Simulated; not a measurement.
Crystal: CrAgS2.

```
CELL_PARAMETERS angstrom
1.74870 1.00961 6.82700
-1.74870 1.00961 6.82700
0.00000 -2.01922 6.82700
ATOMIC_POSITIONS crystal
Ag 0.84400 0.84400 0.84400
Cr 0.00000 0.00000 0.00000
S 0.26590 0.26590 0.26590
S 0.72870 0.72870 0.72870
```

Program: an electronic-structure code. Alike in all runs: potentials or basis built-in PAW; spin collinear, ferromagnetic start; cell as given; cutoff (eV) 420. Hardware: 2 threads of Arm Neoverse V2, with other jobs on the host.

Problem. Order these runs on this cell by their wall time, lowest first.
A. task band structure; level PBE+U; U Ag d U = 3.5 eV, Cr d U = 1 eV; k mesh 9 × 9 × 9; smearing fermi-dirac 0.05 eV; points for each segment of the path 14; hubbard projectors ortho-atomic (the default); double counting fll (the default); mesh quality not flagged
B. task single point; level PBE; k mesh 4 × 4 × 4; smearing fermi-dirac 0.05 eV; mesh quality coarse
C. task Born charges and dielectric tensor; level PBEsol; k mesh 9 × 9 × 9; smearing gaussian 0.01 eV; mesh quality not flagged

Solution. B (5 s), A (56 s), C (490 s).

Caveats: some runs use coarse meshes; a cell with one magnetic atom can't hold antiferromagnetic order, which such compounds often take; the magnetic or orbital state may not be the lowest (some runs).
